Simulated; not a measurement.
Runs of the program on PbSe (Clausthalite). The structure is cubic, space group Fm-3m (No. 225). The conventional cell has a = 6.121 Å, b = 6.121 Å, c = 6.121 Å, α = 90.00°, β = 90.00°, γ = 90.00°. Pb (site symmetry m-3m) has 6 Se at 3.06 Å as nearest neighbours. Se (site symmetry m-3m) has 6 Pb at 3.06 Å as nearest neighbours.

```csv
task,level,potentials or basis,k mesh,cutoff (eV),basis error allowed,mesh quality,gap on the mesh (eV),pressure (GPa)
single point,PBE0,all-electron PAW datasets made for the crystal,6 × 6 × 6,270,-,not flagged,1.23,1.4
band structure,PBEsol,"all-electron LAPW, scalar-relativistic",8 × 8 × 8,188,0.001 eV/atom,not flagged,0.20,(b)
single point,HSE06,all-electron PAW datasets made for the crystal,4 × 4 × 4,270,-,coarse,0.69,1.4
single point,HSE06,all-electron PAW datasets made for the crystal,6 × 6 × 6,270,-,not flagged,(a),1.3
band structure,r2SCAN,"all-electron LAPW, scalar-relativistic",8 × 8 × 8,188,0.001 eV/atom,not flagged,0.58,1.5
```

Alike in all rows: no spin polarisation; cell as given; smearing fermi-dirac 0.05 eV.

Problem. Fill in the values left out.

Solution. (a) 0.68; (b) -0.5.

Caveats: some runs use coarse meshes; spin-orbit coupling is left out, which as a rule narrows the gap of such compounds by several tenths of an eV.

A k mesh can miss the band edges, and the runs leave out spin-orbit coupling on Pb, Se.

The runs don't all hold the same shells in valence.

Runs at the PBE level aren't shown here.

Wall-clock times with 2 atoms in the input: PBEsol band structure, 4.5 s; r2SCAN band structure, 21 s; HSE06 single point (2 runs), 32 s to 2.2 min each; PBE0 single point, 2.2 min. They ran on one thread of AMD EPYC 9R45 (Zen 5) or Arm Neoverse V1. Each time covers all that its run computed. The hosts were shared, and the program was a development build.
